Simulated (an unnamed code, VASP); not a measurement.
## CdO (Monteponite): VASP beside the unnamed code

```
Cd O
1.0
     0.00000    2.34950    2.34950
     2.34950    0.00000    2.34950
     2.34950    2.34950    0.00000
Cd O
1 1
Cartesian
  0.0000 0.0000 0.0000
  2.3495 2.3495 2.3495
```

Alike in both runs: task single point; functional PBEsol; k mesh 10 × 10 × 10; occupations gaussian, width 0.1 eV; no spin polarisation.

|  | VASP | unnamed code |
| --- | --- | --- |
| version | VASP 6.6.1 | unnamed code |
| potentials or method | VASP PAW PBE potentials, release 54 (Cd, O) | unnamed-code PAW |
| plane-wave cutoff (eV) | 520 | 420 |
| valence electrons in the cell | 18 | 26 |

|  | VASP | unnamed code | unnamed code less VASP |
| --- | --- | --- | --- |
| gap on the k mesh at the Fermi level (eV) | none | none | - |
| pressure (GPa) | 0.8 | -0.8 | -1.56 |

A gap of «none» marks a metal or a gap that the smearing closes. The functional is the same, so the differences come from potentials, cutoffs and numerics. The two sets of potentials don't hold the same shells in valence.

Caveats: this crystal is a semiconductor, whose small gap the functional closes, so the metal is an error of the method; the PAW data sets were made with another functional, which shifts forces and pressure a little (VASP); the pressure holds a Pulay correction of +0.5 GPa for the finite cutoff (unnamed code); the PAW data sets come from PBE, with cores solved anew for the run's functional, which leaves a small shift of forces and pressure (unnamed code).

Cost of the runs:

|  | VASP | unnamed code |
| --- | --- | --- |
| wall time | not given | 1.1 s |
| run on | 1 core | 2 threads |
| processor | Intel Xeon Platinum 8559C (Emerald Rapids) | Arm Neoverse V1 |
| launch command | `mpirun -np 1 vasp_std > vasp.out` | `dft run input.yaml --threads 2 --pin off --max-ram 5632MiB --backend cpu --events-out ev --progress --plain --runs-dir out` |

Each run was timed once on a shared host, so it is rough. A time includes anything else that the run computed. The unnamed code was a development build.
